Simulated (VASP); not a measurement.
**SrGaSnH: equation of state with PBE**

SrGaSnH:

```
Sn Sr Ga H
1.0
     4.48290    0.00000    0.00000
    -2.24145    3.88231    0.00000
     0.00000    0.00000    5.19120
Sn Sr Ga H
1 1 1 1
Direct
  0.33333 0.66667 0.45210
  0.00000 0.00000 0.00000
  0.66667 0.33333 0.60060
  0.66667 0.33333 0.93660
```

* Program: VASP 6.6.1
* Task: equation of state
* Functional: PBE
* Potentials or basis: VASP PAW PBE potentials, release 64 (Sn_d, Sr_sv, Ga_d, H)
* Cutoff: 520 eV
* k mesh: 7 × 7 × 5
* Occupations: fermi-dirac, width 0.05 eV
* Spin: no spin polarisation
* Further INCAR settings: ALGO = Normal; EDIFF = 1e-07; NBANDS = 27

The equilibrium volume is 22.63 Å³/atom, the bulk modulus at fixed shape and positions is 44 GPa and the pressure derivative of the bulk modulus is 4.6.

Energy against volume, from the lowest point:
```csv
volume (Å³/atom),energy (meV/atom)
21.232,13.23
21.683,5.82
22.135,1.52
22.587,0.00
23.039,0.96
23.490,4.15
23.942,9.33
```

All runs of the series together: 8.2 min on 1 thread of Intel(R) Xeon(R) Platinum 8488C (Sapphire Rapids), with other jobs on the host.

Caveat: the cell was scaled at fixed shape and fractional positions, which overstates the stiffness of a crystal with free parameters, most of all of layers and chains.
